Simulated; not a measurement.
**CsHgBr3 as a strained film**

All numbers below come from DFT r2SCAN, scalar-relativistic, plane waves, PAW. Run with 500 eV cutoff, 6×6×6 k-mesh, Gaussian smearing of 0.10 eV, no spin polarisation.

Reference structure (relaxed):

```
Cs Hg Br
1.0
     5.60174    0.00000    0.00000
     0.00000    5.60174    0.00000
     0.00000    0.00000    5.60174
Cs Hg Br
1 1 3
Direct
  0.00000 0.00000 0.00000
  0.50000 0.50000 0.50000
  0.00000 0.50000 0.50000
  0.50000 0.00000 0.50000
  0.50000 0.50000 0.00000
```

The a-b plane is strained alike in both directions, as on a substrate, while c and the atoms relax within the symmetry that the strain leaves. Stress is positive in compression; energies are free energies at the smearing used, per atom. In a metal the modulus and the response of c depend on the k mesh and the smearing, and in simple metals such as Al they can be off by tens of per cent.

Spin–orbit coupling is left out, which can shift energies with elements as heavy as these.

```
strain (%) c (Å)  σ in plane (GPa)  ΔE (meV/atom)
      -3.0  5.7599              1.68          10.17
      -2.0  5.7062              1.03           4.29
      -1.0  5.6521              0.48           1.02
      +0.0  5.6017             -0.01           0.00
      +1.0  5.5530             -0.45           1.02
      +2.0  5.5108             -0.86           3.94
      +3.0  5.4723             -1.23           8.57
```

Q: Get the biaxial modulus twice, from the stresses and from the energies of the innermost pair.

A: From stress: M = −Δσ/Δε = (0.48 − (-0.45)) / 0.020 = 47 GPa. Two in-plane directions each store σε/2, so the energy density is Mε²: M = (mean ΔE)/(V ε²) = 1.02 meV / (35.156 Å³ × 0.010²) × 0.16022 GPa Å³/meV = 46 GPa. The two agree.

Q: How well does Mε², with M from the stresses, predict the outermost points?

A: 9.2 meV predicted against 10.2 computed at -3.0 %; 9.2 meV predicted against 8.6 computed at +3.0 %. Compression costs more than stretching, the usual sign of bonds that stiffen as they shorten.

Q: How does c respond, and up to what thickness can a film with 1 % or 2 % misfit stay coherent on a thick substrate?

A: c answers with ε_c = −0.88 ε. In an isotropic solid that ratio is 2ν/(1 − ν), so ν = r/(2 + r) = 0.31. A film of thickness h stores Mε²h per area, 4.7 mJ/m² per nm at 1 %. The Matthews–Blakeslee balance for pure edge misfit dislocations, h = b/(8πf(1 + ν)) × (ln(h/b) + 1), with b taken as the in-plane vector a = 5.60 Å, solved by iteration, gives 5.6 nm at f = 1 % and 1.9 nm at 2 %. This is an isotropic estimate in which the moduli cancel; the real Burgers vector, glide system, anisotropy and slow kinetics can shift it by a factor of a few, mostly upward.

Symmetry holds off the tilts and polar distortions that many cubic perovskites undergo.

Wall-clock times with 5 atoms in the input, where recorded: r2SCAN single point, 15 s; r2SCAN cell relaxation (6 runs), 94 s to 1.9 min each. They ran on one thread of Arm Neoverse V2. Launch command: `dft run input.yaml --threads 1 --pin off --max-ram 2560MiB --backend cpu --events-out ev --progress --plain --runs-dir out`. Each time covers all that its run computed. The hosts were shared, so the times are rough. The program was a development build.
